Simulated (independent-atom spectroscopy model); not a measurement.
**Rb₂ReF₆: microprobe k-ratios**

Material: Rb₂ReF₆, density 5.332 g/cm³ (from a cell in the Crystallography Open Database). k-ratios are calculated against notional pure-element standards by Monte Carlo with 8000 tracks; absorption is included, secondary fluorescence is not, and H to Be give no line. Absorption of lines under 1 keV comes from tables that are poor there, so their k-ratios are uncertain by tens of per cent; lines near an edge of the matrix are ill-defined too.

Beam 10 keV at normal incidence, take-off angle 40°.

| line | mass share (%) | k-ratio | k / mass fraction | escaping fraction | mean depth (nm) |
| --- | --- | --- | --- | --- | --- |
| Rb Lα | 36.3 | 0.340 | 0.94 | 0.85 | 170 |
| Re Mα | 39.5 | 0.304 | 0.77 | 0.79 | 170 |
| F Kα | 24.2 | 0.176 | 0.73 | 0.50 | 190 |

Run: 0.39 s of CPU time on 1 thread of Intel(R) Xeon(R) Processor @ 2.60GHz (shared host), peak memory 0.87 GiB. The time includes the standards where they had not yet been cached.
